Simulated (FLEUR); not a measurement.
**Mg3Si: equation of state with PBE**

The system is Mg3Si.

```
CELL_PARAMETERS angstrom
3.12725 0.00000 0.00000
0.00000 4.93519 0.00000
0.00000 0.00000 5.19634
ATOMIC_POSITIONS crystal
Si 0.50000 0.00000 0.16437
Mg 0.50000 0.50000 0.84138
Mg 0.00000 0.50000 0.32648
Mg 0.00000 0.00000 0.66778
```

The cell comes from a database or a generator and needn't be the stable form of this composition.

```
Program                  : FLEUR MaX-R8.1 (later development tree)
Task                     : equation of state
Functional               : PBE
Potentials or basis      : all-electron
Basis                    : FLAPW
Kmax                     : 4.1 1/bohr
k mesh                   : 9 × 6 × 5
Occupations              : fermi-dirac, width 0.05 eV
Spin                     : no spin polarisation
Gmax                     : 12.7 1/bohr
Muffin-tin radii         : Si 2.55, Mg 2.52 bohr
lmax                     : Si 10, Mg 10
lnonsphr                 : Si 10, Mg 10
Local orbitals a species : Si 4, Mg 5
```

```json
{"Equilibrium volume": "20.01 Å³/atom", "Bulk modulus at fixed shape and positions": "45 GPa", "Pressure derivative of the bulk modulus": "4.1 (rough: it moves with the points fitted)"}
```

Energy against volume, from the lowest point:
```
volume (Å³/atom)  energy (meV/atom)
          18.847              10.52
          19.248               4.36
          20.050               0.00
          20.852               4.60
          21.252               9.74
```

Caveat: the cell was scaled at fixed shape and fractional positions, which overstates the stiffness of a crystal with free parameters, most of all of layers and chains.
